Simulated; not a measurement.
Wanted: the native input for a run.

```
Task                : single point
Functional          : PBE
Potentials or basis : built-in PAW
Cutoff              : 600 eV
Density cutoff      : 2400 eV
k mesh              : 5 × 5 × 5
Occupations         : fermi-dirac, width 0.05 eV
Spin                : no spin polarisation
```

The system is ZrO2.

```
Zr O
1.0
     5.26000    0.00000    0.00000
     0.00000    5.06800    0.00000
     0.00000    0.00000    5.07700
Zr O
4 8
Direct
  0.53000 0.73300 0.25000
  0.47000 0.26700 0.75000
  0.03000 0.26700 0.25000
  0.97000 0.73300 0.75000
  0.72900 0.46300 0.50000
  0.27100 0.53700 0.00000
  0.22900 0.53700 0.50000
  0.77100 0.46300 0.00000
  0.86100 0.93200 0.39400
  0.13900 0.06800 0.89400
  0.36100 0.06800 0.39400
  0.63900 0.93200 0.89400
```

Measurements of this composition are mostly on another form, of space group No. 14.

These files were run (other wordings do the same):

input.yaml

```yaml
crystal:
  lattice:
    - [5.26, 0.0, 0.0]
    - [0.0, 5.068, 0.0]
    - [0.0, 0.0, 5.077]
  atoms:
    - { symbol: Zr, position: [0.53, 0.733, 0.25] }
    - { symbol: Zr, position: [0.47, 0.267, 0.75] }
    - { symbol: Zr, position: [0.03, 0.267, 0.25] }
    - { symbol: Zr, position: [0.97, 0.733, 0.75] }
    - { symbol: O, position: [0.729, 0.463, 0.5] }
    - { symbol: O, position: [0.271, 0.537, 0.0] }
    - { symbol: O, position: [0.229, 0.537, 0.5] }
    - { symbol: O, position: [0.771, 0.463, 0.0] }
    - { symbol: O, position: [0.861, 0.932, 0.394] }
    - { symbol: O, position: [0.139, 0.068, 0.894] }
    - { symbol: O, position: [0.361, 0.068, 0.394] }
    - { symbol: O, position: [0.639, 0.932, 0.894] }
hamiltonian:
  xc: pbe
  pseudopotentials: { kind: paw }
kpoints:
  mp_grid: { grid: [5, 5, 5] }
scf:
  occupations: { method: fermi_dirac, width: 0.05 }
basis:
  ecutwfc: "600 eV"
output:
  forces: true
  stress: true
  eigenvalues: true
  write_density: true
  write_potential: true
  elf: true
  volumetric_format: npy
```

Potentials or basis: built-in PAW.

Launch:

```sh
$ dft run input.yaml --threads 4 --pin off --max-ram 11264MiB --backend cpu --events-out ev --progress --plain --runs-dir out
```

Results of the run:

```json
{
  "Pressure": "6.2 GPa",
  "Largest force": "0.237 eV/Å",
  "Band gap on the k mesh": "3.89 eV, indirect (least direct gap 4.08 eV)"
}
```

Caveat: odd divisions of the mesh miss points on the zone boundary, where band edges often lie, so the gap on the mesh can be too wide.

It took 9.9 s on 4 threads of Arm Neoverse V2, with other jobs on the host, peak memory 0.79 GiB.
